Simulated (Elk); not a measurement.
## CeS under changes of volume

One of the cells (24.595 Å³/atom); the others are scaled copies at fixed shape and fractional positions:

```
Ce S
1.0
     0.00000    2.90813    2.90813
     2.90813    0.00000    2.90813
     2.90813    2.90813    0.00000
Ce S
1 1
Cartesian
  0.0000 0.0000 0.0000
  2.9081 2.9081 2.9081
```

```yaml
Program: Elk 11.2.3 (patched build)
Functional: PBE
Potentials_or_basis: APW+lo converged
rgkmax: 10
k_mesh: 8 × 8 × 8
Occupations: fermi-dirac, width 0.05 eV
Spin: collinear spin, ferromagnetic start
Seed_fields_in_the_spheres: "[1.0, 0.0] a.u."
```

```tsv
volume (Å³/atom)	energy over the lowest point (meV/atom)	moment (μB per cell)
22.666	?	?
23.148	0.00	0.54
23.630	3.41	0.60
24.595	22.88	0.73
25.077	37.99	0.80
25.559	56.12	0.88
```

What does the run at 22.666 Å³/atom give?

Energy over the lowest point 2.02 meV/atom; moment 0.47 μB per cell.

Worked out: A Birch-Murnaghan fit of order 3 (a polynomial in V^(-2/3)) to the other rows has its minimum at 23.05 Å³/atom, just outside them, with B0 = V·E''(V) = 81 GPa and B' = 4.8. It gives 1.54 meV/atom at 22.666 Å³/atom, against the run's 2.02. A straight line through the other rows of the moment, of slope 0.14 μB per Å³/atom, extrapolates to 0.47 μB, against the run's 0.47.

Energies are extrapolated to zero smearing.

Caveats: no other magnetic states were tried; the magnetic or orbital state may not be the lowest; without U or exact exchange the f levels are misplaced, which can close gaps and shift moments and volumes; some core charge leaks from the spheres.

Time and hardware: 6 timed runs behind this (PBE equation of state; inputs of 2 atoms) took 73 s to 1.8 min of wall time each (median 79 s), on 4 threads of Intel Xeon Platinum 8488C (Sapphire Rapids). Launch command: `OMP_NUM_THREADS=4 elk`. The hosts were shared with other jobs, which can slow a run.
